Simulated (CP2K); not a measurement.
SnS under changes of volume

One of the cells (24.389 Å³/atom); the others are scaled copies at fixed shape and fractional positions:

```xyz
2
Lattice="4.1012 0.0000 0.0000 2.0506 3.5518 0.0000 2.0506 1.1839 3.3486" Properties=species:S:1:pos:R:3 pbc="T T T"
Sn    4.1012    2.3678    1.6743
S     0.0000    0.0000    0.0000
```

Measurements of this composition are mostly on another form, of space group No. 62.

| Item | Value |
| --- | --- |
| Program | CP2K 2026.2 |
| Functional | PBEsol |
| Potentials or basis | POTENTIAL_UZH Sn GTH-PBE-q4, S GTH-PBE-q6; TZVP-MOLOPT-PBE-GTH basis |
| Density cutoff | 6123 eV |
| k mesh | 8 × 8 × 8 |
| Occupations | fermi-dirac, width 0.05 eV |
| Spin | no spin polarisation |

```tsv
volume (Å³/atom)	energy over the lowest point (meV/atom)	pressure (GPa)	gap on the mesh (eV)
22.926	?	?	?
23.413	11.17	3.2	0.71
23.901	3.54	1.8	0.69
24.389	0.00	0.5	0.67
24.877	0.15	-0.6	0.63
25.365	3.63	-1.7	0.54
25.852	10.13	-2.6	0.46
```

What does the run at 22.926 Å³/atom give?

Energy over the lowest point 23.31 meV/atom; pressure 4.8 GPa; gap on the mesh 0.74 eV.

Worked out: A Birch-Murnaghan fit of order 3 (a polynomial in V^(-2/3)) to the other rows has its minimum at 24.61 Å³/atom with B0 = V·E''(V) = 58 GPa and B' = 4.0. It gives 23.28 meV/atom at 22.926 Å³/atom, against the run's 23.31, and -dE/dV = 4.8 GPa, against 4.8. A parabola through the other rows of the gap, of slope 1.4 eV per unit of ln V there, extrapolates to 0.69 eV, against the run's 0.74.

Energies are extrapolated to zero smearing.

Caveats: the potentials were made for another functional, which shifts forces and pressure; spin-orbit coupling is left out, which moves the levels of the heavy elements; the basis of atomic orbitals isn't converged, which shifts pressures, moduli and gaps.

A mesh can miss the band edges.

Time and hardware: 7 timed runs behind this (PBEsol single point; inputs of 2 atoms) needed 13 to 18 s of wall time each (median 16 s), on one thread of Arm Neoverse V1. Launch command: `OMP_NUM_THREADS=1 cp2k.psmp -i sns_eos.inp -o sns_eos.out`. The hosts were shared with other jobs.
